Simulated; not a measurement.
## HC: short molecular dynamics at 2600 K

All numbers below come from DFT PBE+D3(BJ), scalar-relativistic, plane waves, PAW. Cutoff 420 eV, shifted (0.5, 0.5, 0.5 steps) 2×2×2 k-points, Fermi–Dirac smearing of 0.22 eV. The mesh is coarse. No spin polarisation.

16 atoms, starting at 1.10 times the perfect crystal's volume (space group P-3m1, the cell as given, not relaxed at this level); Langevin thermostat at 2600 K (friction 0.02 fs⁻¹), fixed cell; 150 steps of 0.25 fs. The run is short and not equilibrated.

First frame:

```xyz
16
Lattice="0.0000 0.0000 -5.0308 2.6098 -4.5203 0.0000 -5.2196 0.0000 0.0000" Properties=species:S:1:pos:R:3 pbc="T T T"
H    -1.3049   -0.7534   -1.1378
H     0.0000   -3.0135   -1.1378
H    -3.9147   -0.7534   -1.1378
H    -2.6098   -3.0135   -1.1378
H     0.0000   -1.5068   -3.8929
H     1.3049   -3.7669   -3.8929
H    -2.6098   -1.5068   -3.8929
H    -1.3049   -3.7669   -3.8929
C    -1.3049   -0.7534   -2.2785
C     0.0000   -3.0135   -2.2785
C    -3.9147   -0.7534   -2.2785
C    -2.6098   -3.0135   -2.2785
C     0.0000   -1.5068   -2.7523
C     1.3049   -3.7669   -2.7523
C    -2.6098   -1.5068   -2.7523
C    -1.3049   -3.7669   -2.7523
```

| Property | Result |
| --- | --- |
| Mean temperature over the second half | 1778 K |
| Mean pressure over the second half (kinetic part included) | -6.4 GPa |
| Mean potential energy above the perfect crystal (as given, at volume ratio 1; besides heat the difference comes from the volume, 10 % larger, and the crystal's own forces of up to 0.17 eV/Å; its own run had another smearing, without effect beside its gap) | 260 meV/atom |
| Mean-square drift of C from first to last step (mean shift of all atoms removed) | 0.02 Å² |
| Mean-square drift of H from first to last step (mean shift of all atoms removed) | 0.11 Å² |

Pair distribution functions g(r), second half of the run, up to half the cell's height:

| r (Å) | C-C | C-H | H-H |
| --- | --- | --- | --- |
| 1.05 | 0.0 | 3.9 | 0.0 |
| 1.15 | 0.0 | 3.2 | 0.0 |
| 1.25 | 0.0 | 1.5 | 0.0 |
| 1.35 | 0.4 | 0.2 | 0.0 |
| 1.45 | 1.2 | 0.0 | 0.0 |
| 1.55 | 6.7 | 0.0 | 0.0 |
| 1.65 | 5.3 | 0.0 | 0.0 |
| 1.75 | 0.5 | 0.0 | 0.0 |
| 1.85 | 0.0 | 0.5 | 0.0 |
| 1.95 | 0.0 | 0.7 | 0.1 |
| 2.05 | 0.0 | 1.3 | 0.8 |
| 2.15 | 0.0 | 1.6 | 1.0 |

Along the run (potential energy from its first value; pressure with the kinetic part):

```csv
t (fs),T (K),ΔE_pot (meV/atom),P (GPa)
0.00,2438,0.0,-10.5
1.50,1797,43.0,-8.9
3.00,1209,111.7,-7.0
4.50,1314,139.0,-6.8
6.00,1105,171.5,-6.7
7.50,637,218.7,-5.0
9.00,738,209.1,-4.6
10.50,1535,152.4,-5.4
12.00,1760,135.5,-6.5
13.50,1787,151.9,-7.3
15.00,1910,161.5,-8.3
16.50,1599,187.1,-9.3
18.00,1336,236.8,-7.9
19.50,1111,269.8,-6.5
21.00,1219,267.8,-6.1
22.50,1427,247.4,-5.9
24.00,1659,227.5,-4.5
25.50,1835,208.0,-4.6
27.00,2203,193.5,-5.2
28.50,2257,185.9,-7.0
30.00,2279,194.7,-8.5
31.50,2044,198.2,-9.9
33.00,2030,221.2,-8.3
34.50,1808,256.4,-5.4
36.00,1697,254.5,-5.1
37.50,1725,214.5,-6.3
```

Cost: 1 run of about 2.7 core-minutes (earlier runs that led there not counted), on Intel Xeon Platinum 8488C (Sapphire Rapids) (shared hosts).